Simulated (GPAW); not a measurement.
# YAl3 (Pm-3m) in GPAW: convergence with smearing function

Aim: find how far smearing function must go before the results for YAl3 settle, at r2SCAN. This setting moves, with any that are tied to it; all else stays.

Program: GPAW 26.7.0. These are calculated values, not measurements. Logs are shortened: lines on timing, memory, paths and dates and some standing lists are left out, and cuts for length are marked. The log counts tension as positive stress, the text compression.

**1. The crystal as given**

The structure is cubic, space group Pm-3m (No. 221). Conventional cell: a = 4.240 Å, b = 4.240 Å, c = 4.240 Å, α = 90.00°, β = 90.00°, γ = 90.00°. Around Y (site symmetry m-3m) lie 12 Al at 3.00 Å. Around Al (site symmetry 4/mmm) lie 4 Y at 3.00 Å and 8 Al at 3.00 Å.

The cell comes from a database or a generator and needn't be the stable form of this composition.

**2. With smearing function fermi-dirac**

The input, run.py:

```python
from ase.dft.bandgap import bandgap
from ase.io import read, write
from ase.units import GPa
from gpaw import GPAW, PW

atoms = read('YAl3.xyz')

calc = GPAW(mode=PW(600),
            xc='MGGA_X_R2SCAN+MGGA_C_R2SCAN',
            kpts={'size': (6, 6, 6), 'gamma': True},
            occupations={'name': 'fermi-dirac', 'width': 0.1},
            nbands=22,
            convergence={'density': 1e-05, 'energy': 1e-05},
            maxiter=100,
            txt='gpaw.txt')
atoms.calc = calc
energy = atoms.get_potential_energy()
forces = atoms.get_forces()
stress = atoms.get_stress()
calc.write('gs.gpw')
write('result.traj', atoms)
print(f'Energy: {energy:.6f} eV')
print('Forces (eV/A):')
print(forces.round(4))
print('Stress (GPa):', (stress / GPa).round(3))
print('Fermi level:', round(calc.get_fermi_level(), 4), 'eV')
print(f'Gap: {bandgap(calc)[0]:.4f} eV, direct: {bandgap(calc, direct=True)[0]:.4f} eV')
```

The input, YAl3.xyz:

```xyz
4
Lattice="4.2400305600 0.0000000000 0.0000000000 0.0000000000 4.2400305600 0.0000000000 0.0000000000 0.0000000000 4.2400305600" Properties=species:S:1:pos:R:3 pbc="T T T"
Y      0.0000000000      0.0000000000      0.0000000000
Al     2.1200152800      0.0000000000      2.1200152800
Al     2.1200152800      2.1200152800      0.0000000000
Al     0.0000000000      2.1200152800      2.1200152800
```

Potentials or basis: GPAW PAW data sets (gpaw-data 1.2.1), pw.

Run with:

```
> OMP_NUM_THREADS=1 python run.py
```

Run time: 52 s. Hardware: 1 thread of Arm Neoverse V2, shared host; peak memory 0.29 GiB.

Results (log left out):

```yaml
Free_energy: -37.5633 eV
Pressure: 0.2 GPa
Band_gap_on_the_k_mesh: none (metal or under the smearing width)
```

**3. With smearing function gaussian**

run.py: that of step 2 with these lines changed.

```diff
@@ -10,3 +10,3 @@
             kpts={'size': (6, 6, 6), 'gamma': True},
-            occupations={'name': 'fermi-dirac', 'width': 0.1},
+            occupations={'name': 'methfessel-paxton', 'order': 0, 'width': 0.1},
             nbands=22,
```

YAl3.xyz is that of step 2.

Potentials or basis: GPAW PAW data sets (gpaw-data 1.2.1), pw.

Run with:

```
> OMP_NUM_THREADS=1 python run.py
```

Wall time 50 s (1 thread of Arm Neoverse V2, shared host); peak memory 0.29 GiB.

It converged, with:

| Quantity | Value |
| --- | --- |
| Free energy | -37.5435 eV |
| Pressure | 0.1 GPa |
| Band gap on the k mesh | none (metal or under the smearing width) |

**4. With smearing function marzari-vanderbilt**

run.py: that of step 3 with these lines changed.

```diff
@@ -10,3 +10,3 @@
             kpts={'size': (6, 6, 6), 'gamma': True},
-            occupations={'name': 'methfessel-paxton', 'order': 0, 'width': 0.1},
+            occupations={'name': 'marzari-vanderbilt', 'width': 0.1},
             nbands=22,
```

YAl3.xyz is that of step 3.

Run with:

```
> OMP_NUM_THREADS=1 python run.py
```

It took 53 s on 1 thread of Arm Neoverse V2, shared host; peak memory 0.29 GiB.

Results (log left out):

- Free energy: -37.5391 eV
- Pressure: 0.1 GPa
- Band gap on the k mesh: none (metal or under the smearing width)

**5. With smearing function methfessel-paxton**

run.py: that of step 4 with these lines changed.

```diff
@@ -10,3 +10,3 @@
             kpts={'size': (6, 6, 6), 'gamma': True},
-            occupations={'name': 'marzari-vanderbilt', 'width': 0.1},
+            occupations={'name': 'methfessel-paxton', 'width': 0.1},
             nbands=22,
```

YAl3.xyz is that of step 4.

Run with:

```
> OMP_NUM_THREADS=1 python run.py
```

Wall time 53 s (1 thread of Arm Neoverse V2, shared host); peak memory 0.29 GiB.

The run converged. Its results:

* Free energy: -37.5435 eV
* Pressure: 0.1 GPa
* Band gap on the k mesh: none (metal or under the smearing width)

**6. With smearing function tetrahedron-method**

run.py: that of step 5 with these lines changed.

```diff
@@ -10,3 +10,3 @@
             kpts={'size': (6, 6, 6), 'gamma': True},
-            occupations={'name': 'methfessel-paxton', 'width': 0.1},
+            occupations={'name': 'tetrahedron-method'},
             nbands=22,
```

YAl3.xyz is that of step 5.

Potentials or basis: GPAW PAW data sets (gpaw-data 1.2.1), pw.

Run with:

```
> OMP_NUM_THREADS=1 python run.py
```

Run time: 53 s. Hardware: 1 thread of Arm Neoverse V2, shared host; peak memory 0.29 GiB.

It converged, with:

| Property | Result |
| --- | --- |
| Free energy | -37.3699 eV |
| Pressure | 0.7 GPa |
| Band gap on the k mesh | none (metal or under the smearing width) |

**7. With smearing function improved-tetrahedron-method**

run.py: that of step 6 with these lines changed.

```diff
@@ -10,3 +10,3 @@
             kpts={'size': (6, 6, 6), 'gamma': True},
-            occupations={'name': 'tetrahedron-method'},
+            occupations={'name': 'improved-tetrahedron-method'},
             nbands=22,
```

YAl3.xyz is that of step 6.

Potentials or basis: GPAW PAW data sets (gpaw-data 1.2.1), pw.

Run with:

```
> OMP_NUM_THREADS=1 python run.py
```

gpaw.txt:

```text
__  _  _
 | _ |_)|_||  |
 |__||  | ||/\| - 26.7.0

Input parameters:
  mode=PW(ecut=600.0),
  convergence={'density': 1e-05, 'energy': 1e-05},
  kpts=MonkhorstPack(size=(6, 6, 6), gamma=True),
  maxiter=100,
  nbands=22,
  occupations=Occupations(name='improved-tetrahedron-method'),
  xc=XC(name='MGGA_X_R2SCAN+MGGA_C_R2SCAN')

Diagonalizing LCAO Hamiltonian
Converting LCAO to pw mode
    .---------.
   /|         |
  / |         |
 *  |         |
 | Al         |
 |  .---------.
 | /  All    /
 |/         /
 Y---------*

Atoms  # Å, Bohr magnetons
|   | symbol |        x |        y |        z |    initial magnetic moments |
|---|--------|----------|----------|----------|-----------------------------|
| 0 |      Y | 0.000000 | 0.000000 | 0.000000 | ( 0.0000,  0.0000,  0.0000) |
| 1 |     Al | 2.120015 | 0.000000 | 2.120015 | ( 0.0000,  0.0000,  0.0000) |
| 2 |     Al | 2.120015 | 2.120015 | 0.000000 | ( 0.0000,  0.0000,  0.0000) |
| 3 |     Al | 0.000000 | 2.120015 | 2.120015 | ( 0.0000,  0.0000,  0.0000) |

Unit cell  # Å
| periodic |        x |        y |        z |  lengths |    angles |
|----------|----------|----------|----------|----------|-----------|
|      yes | 4.240031 | 0.000000 | 0.000000 | 4.240031 | 90.000000 |
|      yes | 0.000000 | 4.240031 | 0.000000 | 4.240031 | 90.000000 |
|      yes | 0.000000 | 0.000000 | 4.240031 | 4.240031 | 90.000000 |

Number of symmetries: 48
Symmetry operations  # r_c * U_cc + t_c -> r_c
|    | kind |            matrix            |
|----|------|------------------------------|
|  0 |  E   |  1, 0, 0,  0, 1, 0,  0, 0, 1 |
|  1 |  σ   |  1, 0, 0,  0, 1, 0,  0, 0,-1 |
|  2 |  σ   |  1, 0, 0,  0, 0, 1,  0, 1, 0 |
|  3 |  C4  |  1, 0, 0,  0, 0, 1,  0,-1, 0 |
|  4 |  C4  |  1, 0, 0,  0, 0,-1,  0, 1, 0 |
|  5 |  σ   |  1, 0, 0,  0, 0,-1,  0,-1, 0 |
|  6 |  σ   |  1, 0, 0,  0,-1, 0,  0, 0, 1 |
|  7 |  C2  |  1, 0, 0,  0,-1, 0,  0, 0,-1 |
|  8 |  σ   |  0, 1, 0,  1, 0, 0,  0, 0, 1 |
|  9 |  C2  |  0, 1, 0,  1, 0, 0,  0, 0,-1 |
| 10 |  C3  |  0, 1, 0,  0, 0, 1,  1, 0, 0 |
| 11 |  S6  |  0, 1, 0,  0, 0, 1, -1, 0, 0 |
[... 154 lines left out ...]

poisson solver:
  ecut: 4800.0  # eV

xc functional:
  name: MGGA_X_R2SCAN+MGGA_C_R2SCAN with 2 nearest neighbor stencil

convergence criteria:
- Maximum integral of absolute [dens]ity change: 1e-05 electrons / valence electron
- Maximum [total energy] change in last 3 cyles: 1e-05 eV / valence electron
- Maximum integral of absolute [eigenst]ate change: 4e-08 eV^2 / valence electron
maximum number of iterations: 100

SCF iterations
|iter     | |      energy | eigst |  dens |
|---------|-|-------------|-------|-------|
|iter:   1| |  -41.374843 | -0.15 |       |
|iter:   2| |  -37.543598 | -1.48 | -1.13 |
|iter:   3| |  -37.773480 | -1.47 | -1.15 |
|iter:   4| |  -37.646955 | -3.00 | -1.24 |
|iter:   5| |  -37.572052 | -2.86 | -1.43 |
|iter:   6| |  -37.557315 | -3.04 | -1.67 |
|iter:   7| |  -37.557062 | -3.35 | -2.06 |
|iter:   8| |  -37.557212 | -5.02 | -3.26 |
|iter:   9| |  -37.557222c| -6.28 | -3.73 |
|iter:  10| |  -37.557215c| -8.04c| -4.30 |
|iter:  11| |  -37.557214c| -7.96c| -4.93 |
|iter:  12| |  -37.557214c| -9.07c| -5.44c|

Converged in 12 steps
Energy contributions relative to reference atoms: (reference = -111901.653727)

Energy contributions:
  Kinetic:           6.808954
  Coulomb:          -0.455852
  Zero:             -0.318423
  External:          0.000000
  Xc:              -43.591893
  Entropy:           0.000000
  Spinorbit:         0.000000
  ----------------------------
  Free energy:     -37.557214
  Extrapolated:    -37.557214

dipole moment: (-23.086449, -23.086449, -23.086449)  # |e|*Ang

Fermi level: 7.348
Eigenvalues  # (at kpt = [0.000, 0.000, 0.000])
| band index |      eig [eV] | occ [0-2] |
|------------|---------------|-----------|
|          0 |       -35.910 |     2.000 |
|        ... |               |           |
|          2 |       -15.392 |     2.000 |
|          3 |       -15.392 |     2.000 |
|          4 |        -2.539 |     2.000 |
|          5 |         4.436 |     2.000 |
|          6 |         4.436 |     2.000 |
|          7 |         5.749 |     2.000 |
[... 8 lines left out ...]
|         16 |        12.108 |     0.000 |
|         17 |        13.364 |     0.000 |
|        ... |               |           |
|         21 |        16.322 |     0.000 |

No gap
No difference between direct/indirect transitions

Forces  # eV/Ang
|        x |        y |       z |
|----------|----------|---------|
| -0.00000 | -0.00000 | 0.00000 |  # Y    0
|  0.00000 |  0.00000 | 0.00000 |  # Al   1
|  0.00000 |  0.00000 | 0.00000 |  # Al   2
|  0.00000 |  0.00000 | 0.00000 |  # Al   3

Stress tensor  # eV/Ang^3
|         x |         y |         z |
|-----------|-----------|-----------|
| -0.002057 |  0.000000 |  0.000000 |
|  0.000000 | -0.002057 |  0.000000 |
|  0.000000 |  0.000000 | -0.002057 |

# Writing to gs.gpw (mode='')
```

It took 52 s on 1 thread of Arm Neoverse V2, shared host; peak memory 0.29 GiB.

Results:

```
Free energy            : -37.5572 eV
Pressure               : 0.3 GPa
Band gap on the k mesh : none (metal or under the smearing width)
```

**8. The series at a glance**

```
          smearing function  energy less the tightest run, at zero smearing (meV/atom)  pressure (GPa)  SCF cycles  CPU time (s)  peak memory (GiB)
                fermi-dirac                                                       3.83            0.25          12            52               0.29
                   gaussian                                                       4.54            0.06          12            50               0.29
         marzari-vanderbilt                                                       4.53            0.05          12            53               0.29
          methfessel-paxton                                                       4.54            0.06          12            53               0.29
         tetrahedron-method                                                      46.84            0.72          12            53               0.29
improved-tetrahedron-method                                                       0.00            0.33          12            52               0.29
```

Not settled before the last step: the energy (to 1 meV/atom), the pressure (to 0.1 GPa). Narrower smearing needs a denser k mesh, so at a fixed mesh the narrowest width isn't the most accurate. The tightest run that finished is the yardstick and may itself not be fully converged.

Caveats: the PAW data sets were made with another functional, which shifts forces and pressure a little.
